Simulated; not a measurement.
A sound run on MnSe (Fm-3m), start Mn1↑ Mn2↓ (DFT, PBE, PAW with the program's default frozen-core files, scalar-relativistic):

```yaml
crystal:
  lattice:
    - [0.0, -2.72, 2.72]
    - [0.0, 2.72, 2.72]
    - [-5.44, 0.0, 0.0]
  atoms:
    - { symbol: Mn, position: [0.0, 0.0, 0.0], spin: 4.0 }
    - { symbol: Mn, position: [0.5, 0.5, 0.5], spin: -4.0 }
    - { symbol: Se, position: [0.0, 0.0, 0.5] }
    - { symbol: Se, position: [0.5, 0.5, 0.0] }
magnetization:
  spin_polarized: true
kpoints:
  mp_grid: { grid: [8, 8, 6] }
scf:
  occupations: { method: fermi_dirac, width: 0.03 }
  lower_state_search: "off"
hamiltonian:
  xc: pbe
  pseudopotentials: { kind: paw }
output:
  forces: true
  stress: true
  eigenvalues: true
  populations: true
  write_density: true
  write_potential: true
  elf: true
  volumetric_format: npy
```

It converged in 12 iterations. Site moments (μB): Mn1 4.25, Mn2 -4.25, Se3 -0.04, Se4 0.04. Cell moment 0.00 μB. Pressure -1.44 GPa.

The input is then changed, output keys apart:

```diff
+basis:
+  xc_grid: 3
```

**Question.** What happens?

**Answer.** Self-consistency was reached. Free energy -18737.1587 eV against -18737.1587 eV, cell moment 0.00 μB, pressure -1.44 GPa. The change did no harm here: the energy is that of the sound run to 1 meV per atom.
```
Engine: dft
Pseudopotentials: kind: paw
Pseudopotential: Mn, paw, valence charge 15, recommended cutoff 420 eV (normal), Mn.paw
Pseudopotential: Se, paw, valence charge 16, recommended cutoff 420 eV (normal), Se.paw
Functional definition: PBE
  parameter kappa = 0.804
  parameter beta = 0.06672455060314922
  exchange = pbe_x(kappa = kappa, mu = beta*pi^2/3)
  correlation = pbe_c(beta = beta)
Crystal: 4 atoms, lattice volume = 80.495 Å³
Basis set: ecut = 420 eV, 1539 PW (Γ), exchange–correlation on 81×81×120 points (27 copies of the dense FFT grid, shifted against one another)
Bands: 42, of which v1, the nominal top of the filled ones, is band 31 counted from 1 (30 counted from 0)
Symmetry: 16 space group operations
Space group: P4/mmm (ITA 123), of the structure as read, at distance tolerance 4.3e-5 Å
Magnetic group: BNS 123.350 (UNI 1010), of the structure as read, at distance tolerance 4.3e-5 Å
k-points: 60 of 384
Non-local potential: Mn, projectors of the file, l = 0: 3, l = 1: 2, l = 2: 3, l = 3: 1
Non-local potential: Se, projectors of the file, l = 0: 2, l = 1: 2, l = 2: 3, l = 3: 1
[...]
  max |Σ_I F_I| component: 2.28e-30 eV/Å
--- Stress (GPa, compression-positive) ---
       -1.408234      -0.000000       0.000000
       -0.000000      -1.462347       0.000000
        0.000000       0.000000      -1.462347
  P = ⅓ Tr σ = -1.4443 GPa (-14.443 kbar)
--- Band table (eV; the first three rows and the last of 120) ---
  k-point 0 ↑: bands = ["-70.8628", "-66.2642", "-39.6691", "-39.5895", "-39.5895", "-36.7624", "-36.7559", "-36.7553", "-36.7553", "-36.7526", "-36.7496", "-36.7485", "-36.7476", "-36.7434", "-36.7434", "-35.1310", "-35.0884", "-35.0884", "-3.2573", "-1.9660", "5.6580", "7.5415", "7.9334", "7.9334", "7.9388", "8.0846", "8.0846", "8.1668", "9.7726", "9.7830", "9.7830", "10.9224", "11.6496", "11.66 …
  k-point 1 ↑: bands = ["-70.8628", "-66.2642", "-39.6692", "-39.5895", "-39.5895", "-36.7626", "-36.7559", "-36.7553", "-36.7553", "-36.7526", "-36.7496", "-36.7485", "-36.7474", "-36.7434", "-36.7434", "-35.1307", "-35.0884", "-35.0884", "-3.1767", "-2.0550", "5.6661", "7.5467", "7.7852", "7.7852", "7.9375", "7.9397", "8.2696", "8.2696", "9.4525", "9.6865", "9.6865", "10.9172", "11.6597", "12.02 …
  k-point 2 ↑: bands = ["-70.8628", "-66.2642", "-39.6695", "-39.5895", "-39.5895", "-36.7630", "-36.7559", "-36.7553", "-36.7553", "-36.7526", "-36.7496", "-36.7485", "-36.7472", "-36.7434", "-36.7434", "-35.1302", "-35.0884", "-35.0884", "-2.9526", "-2.2972", "5.7955", "7.2371", "7.5571", "7.6511", "7.6511", "7.9414", "8.4909", "8.4909", "9.2950", "9.4995", "9.4995", "10.9068", "11.6569", "12.28 …
  k-point 59 ↓: bands = ["-70.8629", "-66.2638", "-39.6694", "-39.5917", "-39.5917", "-36.7630", "-36.7561", "-36.7554", "-36.7554", "-36.7528", "-36.7488", "-36.7477", "-36.7468", "-36.7435", "-36.7435", "-35.1294", "-35.0910", "-35.0910", "-1.9287", "-1.8521", "6.2943", "6.3094", "6.3094", "6.4015", "6.4015", "7.1436", "8.2907", "8.4172", "8.4172", "8.5238", "8.8927", "12.0400", "12.0400", "12.0 …
--- Löwdin populations: 4 sites ---
  site symbol       q [e]    m [muB]
     0     Mn     14.0217     4.4598
     1     Mn     14.0218    -4.4598
     2     Se     16.8383    -0.0741
     3     Se     16.8383     0.0741
  spilling = 0.004515 (of n_electrons = 62.000000)
```

Timing: two timed runs behind this (inputs of 4 atoms) needed 20 s of wall time each, on 2 threads of Arm Neoverse V1. Launch command: `dft run input.yaml --threads 2 --pin off --max-ram 6144MiB --backend cpu --events-out ev --progress --plain --runs-dir out`. The hosts were shared with other jobs. The program was a development build.
